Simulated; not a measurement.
# SrGaSnH: one contact scaled

An exercise on one series of results from a longer session: the logs are not shown, and one member is left open.

Program: an electronic-structure code. Level of theory: DFT PBE, with the methods named in each step. These are calculated values, not measurements.

1 further run of the same task is left out (set aside as unsound or not needed). Runs told in other sessions of the task aren't counted.

## Starting point

Symmetry: P3m1, No. 156, trigonal system. The conventional cell has a = 4.487 Å, b = 4.487 Å, c = 5.166 Å, α = 90.00°, β = 90.00°, γ = 120.00°. Sr (site symmetry 3m) has 3 H at 2.61 Å in its first shell of neighbours. Around Ga (site symmetry 3m) lie 1 H at 1.75 Å. Around Sn (site symmetry 3m) lie 3 Ga at 2.70 Å. H (site symmetry 3m) is surrounded by 1 Ga at 1.75 Å and 3 Sr at 2.61 Å.

As a file:

```xyz
4
Lattice="4.4874 0.0000 0.0000 -2.2437 3.8862 0.0000 0.0000 0.0000 5.1655" Properties=species:S:1:pos:R:3 pbc="T T T"
Sr    0.0000    0.0000    5.1576
Ga    2.2437    1.2954    3.1039
Sn    0.0000    2.5908    2.3274
H     2.2437    1.2954    4.8525
```

Atoms are numbered in the order of the input: Sr1, Ga2, Sn3, H4.

Set-up of the first run:

The input, input.yaml:

```yaml
crystal:
  lattice:
    - [4.4874171466, 0.0, 0.0]
    - [-2.2437085733, 3.8862172463, 0.0]
    - [0.0, 0.0, 5.165524]
  atoms:
    - { symbol: Sr, position: [0.0, 0.0, 0.998458] }
    - { symbol: Ga, position: [0.6666666667, 0.3333333333, 0.600885] }
    - { symbol: Sn, position: [0.3333333333, 0.6666666667, 0.450563] }
    - { symbol: H, position: [0.6666666667, 0.3333333333, 0.939396] }
kpoints:
  mp_grid: { grid: [5, 5, 4] }
scf:
  occupations: { method: fermi_dirac, width: 0.03 }
hamiltonian:
  xc: pbe
  pseudopotentials: { kind: all_electron, lapw: { basis_error: 0.001 } }
output:
  forces: true
  stress: true
  eigenvalues: true
  populations: true
```

On the command line:

```sh
dft run input.yaml --threads 1 --pin off --max-ram 3072MiB --backend cpu --events-out ev --progress --plain --runs-dir out
```

Among the steps run: The bond as given, LAPW; Shortest bond scaled by 1, norm-conserving; Shortest bond scaled by 1.12, LAPW; Shortest bond scaled by 1.05, LAPW; Shortest bond scaled by 1.05, crystal datasets; Shortest bond scaled by 0.8, LAPW; Shortest bond scaled by 0.75, LAPW; Shortest bond scaled by 0.75, norm-conserving.

One table of the session follows, with a row left open; its other results are not shown here.

| method | length (Å) | F from the given length (eV/cell) | force along the bond (eV/Å) | pressure (GPa) | gap on the k mesh (eV) | largest force (eV/Å) |
| --- | --- | --- | --- | --- | --- | --- |
| LAPW | 1.311 | 1.073 | 7.148 | 4.66 | 0.57 | 7.449 |
| LAPW | 1.399 | 0.573 | 4.455 | 2.97 | 0.55 | 4.692 |
| LAPW | 1.749 | 0.000 | -0.023 | -0.05 | 0.39 | 0.033 |
| LAPW | 1.836 | 0.018 | -0.362 | -0.26 | 0.38 | 0.394 |
| LAPW | 1.958 | 0.079 | -0.607 | -0.36 | 0.40 | 0.687 |
| PAW | 1.311 | 1.079 | 7.171 | 4.68 | 0.57 | 7.473 |
| PAW | 1.399 | 0.577 | 4.477 | 2.99 | 0.55 | 4.713 |
| PAW | 1.749 | 0.000 | -0.021 | -0.05 | 0.39 | 0.032 |
| PAW | 1.836 | 0.018 | -0.361 | -0.26 | 0.38 | 0.393 |
| PAW | 1.958 | ? | ? | ? | ? | ? |
| PAW (source dft) | 1.311 | – | 7.149 | 4.67 | 0.57 | 7.450 |
| crystal datasets | 1.836 | – | -0.362 | -0.26 | 0.38 | 0.394 |
| norm-conserving | 1.311 | 1.082 | 7.175 | 4.71 | 0.57 | 7.475 |
| norm-conserving | 1.749 | 0.000 | -0.015 | -0.02 | 0.39 | 0.024 |

**Question.** Estimate the row for PAW, 1.958.

**Answer.** F from the given length (eV/cell): 0.079; force along the bond (eV/Å): -0.606; pressure (GPa): -0.37; gap on the k mesh (eV): 0.40; largest force (eV/Å): 0.686.

Limits of these values: Warnings in the runs' records: crystal datasets made, gradients without spin orbit.

Cost: 14 timed runs behind this (inputs of 4 atoms) needed 1.5 to 42 s of wall time each (median 5.8 s), on one thread of AMD EPYC 9R45 (Zen 5). The hosts were shared, so the times are rough. The program was a development build.
